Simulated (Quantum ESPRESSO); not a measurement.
Pd, 1 atom in the cell. The structure is cubic, space group Fm-3m (No. 225). The conventional cell has a = 3.893 Å, b = 3.893 Å, c = 3.893 Å, α = 90.00°, β = 90.00°, γ = 90.00°. Pd (site symmetry m-3m) has 12 Pd at 2.75 Å as nearest neighbours. 

```yaml
Program: Quantum ESPRESSO 7.5
Task: band structure
Functional: WC
Potentials_or_basis: PseudoDojo 0.4.1 SR PBE standard
Cutoff: 1116 eV
Density_cutoff: 4463 eV
k_mesh: 12 × 12 × 12
Occupations: fermi-dirac, width 0.05 eV
Spin: no spin polarisation
Mixing_beta: 0.5
Most_SCF_iterations: 120
SCF_threshold: 2e-10 Ry
```

Potentials or basis: PseudoDojo 0.4.1 SR PBE standard.

Launch:

```sh
$ OMP_NUM_THREADS=1 pw.x -in pw.in > pw.out
$ OMP_NUM_THREADS=1 pw.x -in bands.in > bands.out
```

Hardware: 1 thread of Arm Neoverse V1, on a shared host.

Q: Estimate the wall time of this run.

A: Wall time 26 s on 1 thread of Arm Neoverse V1 (shared host), peak memory 0.09 GiB. Counts: scf iterations 10, k pools 1, bands 15, k points 72, g dense 9841.
